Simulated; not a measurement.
Mn:

```xyz
2
Lattice="2.4836 0.0000 0.0000 -1.2418 2.1509 0.0000 0.0000 0.0000 4.0262" Properties=species:S:1:pos:R:3 pbc="T T T"
Mn    0.0000    1.4339    1.0065
Mn    1.2418    0.7170    3.0196
```

This isn't the form of Mn at room conditions, which is a 58-atom cubic cell.

Base run:

| Quantity | Value |
| --- | --- |
| Program | unnamed code |
| Functional | r2SCAN |
| Potentials or basis | all-electron LAPW, scalar-relativistic |
| Cutoff | 307 eV |
| Density cutoff | 1227 eV |
| Basis error allowed | 0.001 eV/atom |
| k mesh | 9 × 9 × 5 |
| Occupations | fermi-dirac, width 0.05 eV |
| Spin | collinear spin, ferromagnetic start |
| Starting moments | [4.0, 4.0] μB |

Its results: pressure 12.3 GPa; net moment 0.44 μB per cell; site moments Mn -1.67, +2.10 μB.

The run is repeated on the same cell with these changes: k mesh from 9 × 9 × 5 to 12 × 12 × 7. What comes out?

Pressure 10.1 GPa; net moment 0.00 μB per cell; site moments Mn -1.81, +1.81 μB.

Caveats: the k mesh is thin for a metal, which can move the energy by tens of meV per atom (some runs).

Not every run made on this cell is shown here.

Time and hardware: of two timed runs behind this (r2SCAN band structure; inputs of 2 atoms), the shorter took 3.2 min of wall time and the longer 5.3 min, on 2 threads of Arm Neoverse V1 or Arm Neoverse V2. The hosts were shared with other jobs. The program was a development build.
